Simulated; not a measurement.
# CaMg$_{2}$N$_{2}$: pressure against volume

CaMg$_{2}$N$_{2}$, P-3m1, a = 3.530 Å, c = 6.055 Å. The structure is a Materials Project entry; whether it is the stable form wasn't checked. The program: r2SCAN, PAW, 500 eV, Γ-centred 9×9×4 mesh on 5 atoms, Gaussian smearing 0.02 eV; no spin polarisation. Shape and atoms are relaxed at each volume; pressure is positive in compression.

```
V (Å³/atom) P (GPa)
     12.285     7.74
     12.677     3.58
     13.069     0.01
     13.461    -3.06
     13.853        ?
```

Q: Take V0 = 13.069 Å³/atom, count pressures from its P0 = 0.01 GPa, fit the third-order Birch–Murnaghan form to the other rows, and predict the missing pressure.

A: With the Eulerian strain f = ½[(V0/V)^(2/3) − 1] and y = (P − P0)/[3f(1 + 2f)^(5/2)], the form is the line y = B0 + 1.5 B0 (B0′ − 4) f. Rows (f, y): 0.02105, 110.4; 0.01025, 110.4; -0.00975, 110.3. Means f = 0.007183, y = 110.37; Σ(Δf)² = 0.0004884, ΣΔfΔy = 0.001693; the slope is their ratio. y = 110.3 + 3.467 f GPa, so B0 = 110.3 GPa and B0′ = 4 + 2 × (3.467)/(3 × 110.3) = 4.02. At V = 13.853, f = -0.01905, y = 110.23 and P = -5.71 GPa. The run gave -5.69 GPa, so the fit is 0.02 GPa too low, a small miss on the scale of the series. The form still works here, 33 % of the fitted range beyond its end.

Cost: 5 runs of about 5.3 core-minutes in all, on Arm Neoverse N1 (shared hosts).